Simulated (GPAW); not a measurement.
# TiMo (Cmmm) in GPAW: reference runs

How does TiMo come out in PBEsol? The cell is run as given and disturbed.

All numbers are computed with GPAW 26.7.0; they aren't measurements. Logs are shortened: lines on timing, memory, paths and dates and some standing lists are left out, and cuts for length are marked. The log counts tension as positive stress, the text compression.

## 1. The structure

It takes space group Cmmm (No. 65, orthorhombic). Conventional cell: a = 3.187 Å, b = 4.721 Å, c = 4.251 Å, α = 90.00°, β = 90.00°, γ = 90.00°. Around Mo (site symmetry mmm) lie 4 Ti at 2.66 Å and 4 Mo at 2.85 Å. Ti (site symmetry mmm) has 4 Mo at 2.66 Å and 4 Ti at 2.85 Å as nearest neighbours.

The cell comes from a database or a generator and needn't be the stable form of this composition.

## 2. Single point, PBEsol

Contents of run.py:

```python
from ase import Atoms
from ase.dft.bandgap import bandgap
from ase.io import write
from ase.units import Bohr, GPa
from gpaw import GPAW, PW, setup_paths
from gpaw.elf import elf_from_dft_calculation

setup_paths.insert(0, '.')

atoms = Atoms(['Mo', 'Ti'],
              cell=[[1.593572, -2.3604228448, 0.0],
                    [1.593572, 2.3604228448, 0.0],
                    [0.0, 0.0, 4.2507215034]],
              scaled_positions=[[0.0, 0.0, 0.0],
                                [0.5, 0.5, 0.5]],
              pbc=True)

calc = GPAW(mode=PW(600),
            xc='PBEsol',
            kpts={'size': (10, 10, 6), 'gamma': True},
            occupations={'name': 'fermi-dirac', 'width': 0.05},
            nbands=26,
            convergence={'density': 1e-05, 'energy': 1e-05},
            maxiter=150,
            txt='gpaw.txt')
atoms.calc = calc
energy = atoms.get_potential_energy()
forces = atoms.get_forces()
stress = atoms.get_stress()
calc.write('gs.gpw')
write('result.traj', atoms)
print(f'Energy: {energy:.6f} eV')
print('Forces (eV/A):')
print(forces.round(4))
print('Stress (GPa):', (stress / GPa).round(3))
print('Fermi level:', round(calc.get_fermi_level(), 4), 'eV')
print(f'Gap: {bandgap(calc)[0]:.4f} eV, direct: {bandgap(calc, direct=True)[0]:.4f} eV')

# fields on the real-space grid
write('density.cube', atoms, data=calc.get_pseudo_density() * Bohr**3)
write('potential.cube', atoms, data=calc.get_electrostatic_potential())
write('elf.cube', atoms, data=elf_from_dft_calculation(calc).data)
```

Potentials or basis: PAW data sets generated in the run's folder for this functional, pw.

Command:

```console
$ gpaw-setup -f PBEsol Mo Ti
$ OMP_NUM_THREADS=1 python run.py
```

gpaw.txt:

```text
__  _  _
 | _ |_)|_||  |
 |__||  | ||/\| - 26.7.0

Input parameters:
  mode=PW(ecut=600.0),
  convergence={'density': 1e-05, 'energy': 1e-05},
  kpts=MonkhorstPack(size=(10, 10, 6), gamma=True),
  maxiter=150,
  nbands=26,
  occupations=Occupations(name='fermi-dirac', width=0.05),
  xc=XC(name='PBEsol')

Diagonalizing LCAO Hamiltonian
Converting LCAO to pw mode

           Ti

       Mo

Atoms  # Å, Bohr magnetons
|   | symbol |        x |        y |        z |    initial magnetic moments |
|---|--------|----------|----------|----------|-----------------------------|
| 0 |     Mo | 0.000000 | 0.000000 | 0.000000 | ( 0.0000,  0.0000,  0.0000) |
| 1 |     Ti | 1.593572 | 0.000000 | 2.125361 | ( 0.0000,  0.0000,  0.0000) |

Unit cell  # Å
| periodic |        x |         y |        z |  lengths |     angles |
|----------|----------|-----------|----------|----------|------------|
|      yes | 1.593572 | -2.360423 | 0.000000 | 2.847994 |  90.000000 |
|      yes | 1.593572 |  2.360423 | 0.000000 | 2.847994 |  90.000000 |
|      yes | 0.000000 |  0.000000 | 4.250722 | 4.250722 | 111.951743 |

Number of symmetries: 8
Symmetry operations  # r_c * U_cc + t_c -> r_c
|   | kind |            matrix            |
|---|------|------------------------------|
| 0 |  E   |  1, 0, 0,  0, 1, 0,  0, 0, 1 |
| 1 |  σ   |  1, 0, 0,  0, 1, 0,  0, 0,-1 |
| 2 |  σ   |  0, 1, 0,  1, 0, 0,  0, 0, 1 |
| 3 |  C2  |  0, 1, 0,  1, 0, 0,  0, 0,-1 |
| 4 |  σ   |  0,-1, 0, -1, 0, 0,  0, 0, 1 |
| 5 |  C2  |  0,-1, 0, -1, 0, 0,  0, 0,-1 |
| 6 |  C2  | -1, 0, 0,  0,-1, 0,  0, 0, 1 |
| 7 |  i   | -1, 0, 0,  0,-1, 0,  0, 0,-1 |

BZ-sampling:
  Number of BZ points: 600
  Number of IBZ points: 124

  Monkhorst-Pack size: [10, 10, 6]
  Monkhorst-Pack shift: [0.05, 0.05, 0.08333333333333333]

K-points  # in reciprocal-cell coordinates
|     |                                coordinates |     weight |
|-----|--------------------------------------------|------------|
|   0 | (  0.00000000,   0.00000000,   0.00000000) | 0.00166667 |
|   1 | (  0.00000000,   0.00000000,   0.16666667) | 0.00333333 |
|   2 | (  0.00000000,   0.00000000,   0.33333333) | 0.00333333 |
|   3 | (  0.00000000,   0.00000000,   0.50000000) | 0.00166667 |
|   4 | (  0.10000000,  -0.10000000,   0.00000000) | 0.00333333 |
|   5 | (  0.10000000,  -0.10000000,   0.16666667) | 0.00666667 |
|   6 | (  0.10000000,  -0.10000000,   0.33333333) | 0.00666667 |
|   7 | (  0.10000000,  -0.10000000,   0.50000000) | 0.00333333 |
|   8 | (  0.10000000,   0.00000000,   0.00000000) | 0.00666667 |
|   9 | (  0.10000000,   0.00000000,   0.16666667) | 0.01333333 |
| ... |                                            |            |
| 123 | (  0.50000000,   0.50000000,   0.50000000) | 0.00166667 |

Plane wave coefficients: 1084
Cutoff: 600.0 eV

Spin-components: 1 (collinear spins)
Bands:           26
Projectors:      12
Spin-degeneracy: 2
Datatype:        complex128

Parallelization:
  kpt:    1
  domain: 1
  band:   1

Density:
  Valence electrons: 26.0
  Components: 1
  Grid points: [18 18 25]
  Charge: 0.0  # |e|

Potential:
  Grid points: [18 18 25]

species:
  Mo:
    name:    Molybdenum
    Z:       42.0
    valence: 14
    core:    28
    charge:  0.0  # [|e|]
    compensation charges:
      type: gauss
      rc: 0.38  # [Å]
      lmax: 2
    cutoffs:
      filter: 2.16  # [Å]
      core: 1.42  # [Å]
    projectors
    | kind |    occ | energy [eV] | rcut [Å] |
    |------|--------|-------------|----------|
    |   4s |  2.000 |     -64.262 |    1.238 |
    |   5s |  1.000 |      -4.116 |    1.238 |
    |   4p |  6.000 |     -38.461 |    1.296 |
    |   5p |  0.000 |      -1.012 |    1.296 |
    |   4d |  5.000 |      -3.770 |    1.296 |
    |    d |        |      23.442 |    1.296 |

    Using partial waves for Mo as LCAO basis

  Ti:
    name:    Titanium
    Z:       22.0
    valence: 12
    core:    10
    charge:  0.0  # [|e|]
    compensation charges:
      type: gauss
      rc: 0.38  # [Å]
      lmax: 2
    cutoffs:
      filter: 2.23  # [Å]
      core: 1.02  # [Å]
    projectors
    | kind |    occ | energy [eV] | rcut [Å] |
    |------|--------|-------------|----------|
    |   3s |  2.000 |     -62.441 |    1.270 |
    |   4s |  2.000 |      -4.477 |    1.270 |
    |   3p |  6.000 |     -38.776 |    1.058 |
    |   4p |  0.000 |      -1.449 |    1.058 |
    |   3d |  2.000 |      -4.275 |    1.058 |
    |    d |        |      22.937 |    1.058 |

    Using partial waves for Ti as LCAO basis

Reference energy: -133272.458882  # eV

eigensolver:
  PPCG
  Converge bands: occupied
  niter=2

density mixing:
  MSR1-Mixer
  Pratt-step length: 0.05
  Maximum mixing coefficient: 0.75
  Old densities: 10
  SVD Regularization: 0.005
  Good broyden scale: 1.0
  Trust region scale: 1.0
  Backstep threshold: 4.0
  History deletion threshold: 6.0
  Fourier metric: weight=20.0, sigma=0.015

occupation numbers:
  Fermi-Dirac:
    width: 0.0500  # eV

poisson solver:
  ecut: 4800.0  # eV

xc functional:
  name: PBEsol with 2 nearest neighbor stencil

convergence criteria:
- Maximum integral of absolute [dens]ity change: 1e-05 electrons / valence electron
- Maximum [total energy] change in last 3 cyles: 1e-05 eV / valence electron
- Maximum integral of absolute [eigenst]ate change: 4e-08 eV^2 / valence electron
maximum number of iterations: 150

SCF iterations
|iter     | |      energy | eigst |  dens |
|---------|-|-------------|-------|-------|
|iter:   1| |  -21.264764 | +0.28 |       |
|iter:   2| |  -20.483884 | -1.79 | -0.98 |
|iter:   3| |  -19.703216 | -1.82 | -1.11 |
|iter:   4| |  -19.415067 | -1.72 | -1.35 |
|iter:   5| |  -19.415234 | -3.76 | -1.93 |
|iter:   6| |  -19.417765 | -3.64 | -2.15 |
|iter:   7| |  -19.417756 | -5.16 | -3.01 |
|iter:   8| |  -19.417778c| -6.30 | -3.57 |
|iter:   9| |  -19.417779c| -7.45c| -4.14 |
|iter:  10| |  -19.417779c| -8.39c| -4.70 |
|iter:  11| |  -19.417779c| -9.05c| -5.50c|

Converged in 11 steps
Energy contributions relative to reference atoms: (reference = -133272.458882)

Energy contributions:
  Kinetic:         -10.472695
  Coulomb:           5.425428
  Zero:             -0.240777
  External:          0.000000
  Xc:              -14.120628
  Entropy:          -0.018211
  Spinorbit:         0.000000
  ----------------------------
  Free energy:     -19.426884
  Extrapolated:    -19.417779

dipole moment: (-11.922395, 0.000000, -15.901001)  # |e|*Ang

Fermi level: 10.707
Eigenvalues  # (at kpt = [0.000, 0.000, 0.000])
| band index |      eig [eV] | occ [0-2] |
|------------|---------------|-----------|
|          0 |       -49.564 |     2.000 |
|        ... |               |           |
|          4 |       -23.266 |     2.000 |
|          5 |       -21.555 |     2.000 |
|          6 |       -21.552 |     2.000 |
|          7 |       -21.502 |     2.000 |
|          8 |         4.426 |     2.000 |
|          9 |         6.957 |     2.000 |
[... 8 lines left out ...]
|         18 |        13.715 |     0.000 |
|         19 |        16.160 |     0.000 |
|        ... |               |           |
|         25 |        32.721 |     0.000 |

No gap
No difference between direct/indirect transitions

Forces  # eV/Ang
|       x |       y |       z |
|---------|---------|---------|
| 0.00000 | 0.00000 | 0.00000 |  # Mo   0
| 0.00000 | 0.00000 | 0.00000 |  # Ti   1

Stress tensor  # eV/Ang^3
|        x |        y |        z |
|----------|----------|----------|
| 0.042310 | 0.000000 | 0.000000 |
| 0.000000 | 0.049524 | 0.000000 |
| 0.000000 | 0.000000 | 0.034858 |

# Writing to gs.gpw (mode='')
```

stdout:

```text
Energy: -19.417779 eV
Forces (eV/A):
[[0. 0. 0.]
 [0. 0. 0.]]
Stress (GPa): [6.779 7.935 5.585 0.    0.    0.   ]
Fermi level: 10.7068 eV
Gap: 0.0000 eV, direct: 0.0000 eV
```

It took 69 s on 1 thread of Intel Xeon Platinum 8488C (Sapphire Rapids), shared host; peak memory 0.22 GiB.

What came out:

```
Free energy            : -19.4269 eV
Pressure               : -6.8 GPa
Band gap on the k mesh : none (metal or under the smearing width)
```

## 3. Single point, PBEsol (atoms moved at random, drawn with an rms of 0.05 Å)

Changes to run.py since step 2:

```diff
@@ -3,5 +3,4 @@
 from ase.io import write
-from ase.units import Bohr, GPa
+from ase.units import GPa
 from gpaw import GPAW, PW, setup_paths
-from gpaw.elf import elf_from_dft_calculation
 
@@ -13,4 +12,4 @@
                     [0.0, 0.0, 4.2507215034]],
-              scaled_positions=[[0.0, 0.0, 0.0],
-                                [0.5, 0.5, 0.5]],
+              scaled_positions=[[0.00842, 0.004807, 0.005631],
+                                [0.50073, 0.49163, 0.498879]],
               pbc=True)
@@ -37,6 +36 @@
 print(f'Gap: {bandgap(calc)[0]:.4f} eV, direct: {bandgap(calc, direct=True)[0]:.4f} eV')
-
-# fields on the real-space grid
-write('density.cube', atoms, data=calc.get_pseudo_density() * Bohr**3)
-write('potential.cube', atoms, data=calc.get_electrostatic_potential())
-write('elf.cube', atoms, data=elf_from_dft_calculation(calc).data)
```

Potentials or basis: PAW data sets generated in the run's folder for this functional, pw.

Command:

```console
$ gpaw-setup -f PBEsol Mo Ti
$ OMP_NUM_THREADS=1 python run.py
```

gpaw.txt:

```text
__  _  _
 | _ |_)|_||  |
 |__||  | ||/\| - 26.7.0

Input parameters:
  mode=PW(ecut=600.0),
  convergence={'density': 1e-05, 'energy': 1e-05},
  kpts=MonkhorstPack(size=(10, 10, 6), gamma=True),
  maxiter=150,
  nbands=26,
  occupations=Occupations(name='fermi-dirac', width=0.05),
  xc=XC(name='PBEsol')

Diagonalizing LCAO Hamiltonian
Converting LCAO to pw mode

           Ti

       Mo

Atoms  # Å, Bohr magnetons
|   | symbol |        x |         y |        z |    initial magnetic moments |
|---|--------|----------|-----------|----------|-----------------------------|
| 0 |     Mo | 0.021078 | -0.008528 | 0.023936 | ( 0.0000,  0.0000,  0.0000) |
| 1 |     Ti | 1.581397 | -0.021480 | 2.120596 | ( 0.0000,  0.0000,  0.0000) |

Unit cell  # Å
| periodic |        x |         y |        z |  lengths |     angles |
|----------|----------|-----------|----------|----------|------------|
|      yes | 1.593572 | -2.360423 | 0.000000 | 2.847994 |  90.000000 |
|      yes | 1.593572 |  2.360423 | 0.000000 | 2.847994 |  90.000000 |
|      yes | 0.000000 |  0.000000 | 4.250722 | 4.250722 | 111.951743 |
[... 157 lines left out ...]

Energy contributions:
  Kinetic:         -10.419896
  Coulomb:           5.394189
  Zero:             -0.241630
  External:          0.000000
  Xc:              -14.135644
  Entropy:          -0.018213
  Spinorbit:         0.000000
  ----------------------------
  Free energy:     -19.421194
  Extrapolated:    -19.412088

dipole moment: (-11.717419, -0.153519, -15.461037)  # |e|*Ang

Fermi level: 10.710
Eigenvalues  # (at kpt = [0.000, 0.000, 0.000])
| band index |      eig [eV] | occ [0-2] |
|------------|---------------|-----------|
|          0 |       -49.565 |     2.000 |
|        ... |               |           |
|          5 |       -21.554 |     2.000 |
|          6 |       -21.550 |     2.000 |
|          7 |       -21.499 |     2.000 |
|          8 |         4.427 |     2.000 |
|          9 |         6.956 |     2.000 |
|         10 |         9.011 |     2.000 |
[... 8 lines left out ...]
|         19 |        16.155 |     0.000 |
|         20 |        22.534 |     0.000 |
|        ... |               |           |
|         25 |        28.680 |     0.000 |

No gap
No difference between direct/indirect transitions

Forces  # eV/Ang
|        x |        y |        z |
|----------|----------|----------|
| -0.19968 | -0.03844 | -0.14962 |  # Mo   0
|  0.19969 |  0.03845 |  0.14965 |  # Ti   1

Stress tensor  # eV/Ang^3
|         x |         y |         z |
|-----------|-----------|-----------|
|  0.041987 |  0.000134 | -0.000333 |
|  0.000134 |  0.049043 | -0.000094 |
| -0.000333 | -0.000094 |  0.034247 |

# Writing to gs.gpw (mode='')
```

Run time: 2.6 min. Hardware: 1 thread of Intel Xeon Platinum 8488C (Sapphire Rapids), shared host; peak memory 0.35 GiB.

What came out:

```
Free energy            : -19.4212 eV
Pressure               : -6.7 GPa
Largest force          : 0.252 eV/Å
Band gap on the k mesh : none (metal or under the smearing width)
```

Forces on the atoms (eV/Å):
```
Mo  -0.200 -0.038 -0.150
Ti   0.200  0.038  0.150
```
